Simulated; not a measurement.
## CdTe: the effect of functional

Crystal: CdTe.

```
CELL_PARAMETERS angstrom
4.69424 0.00000 0.00000
-2.34712 4.06533 0.00000
0.00000 0.00000 7.70248
ATOMIC_POSITIONS crystal
Te 0.66667 0.33333 0.87464
Te 0.33333 0.66667 0.37464
Cd 0.66667 0.33333 0.50036
Cd 0.33333 0.66667 0.00036
```

Measurements of this composition are mostly on another form, of space group No. 216.

The cell isn't the ideal one: volume scaled by 1.04.

Alike in all runs:

* Program: an electronic-structure code
* Task: single point
* Potentials or basis: all-electron LAPW, scalar-relativistic
* Cutoff: 219 eV (chosen from the basis error)
* Basis error allowed: 0.002 eV/atom
* k mesh: 7 × 7 × 4
* Occupations: fermi-dirac, width 0.05 eV
* Spin: no spin polarisation

Question: One run gave: gap on the mesh 1.08 eV; pressure -1.5 GPa. Which functional did it use?
A. PBEsol
B. r2SCAN
C. LDA

Answer: B.

```csv
functional,gap on the mesh (eV),pressure (GPa)
LDA,0.32,-3.9
PBEsol,0.47,-2.5
r2SCAN,1.08,-1.5
```

Caveats: spin-orbit coupling is left out, which moves the levels of the heavy elements.

Wall time of the runs with 4 atoms in the input: PBEsol single point, 32 s; LDA single point, 32 s; r2SCAN single point, 36 s. They ran on 2 threads of Arm Neoverse V1. Each time covers all that its run computed. The hosts were shared, and the program was a development build.
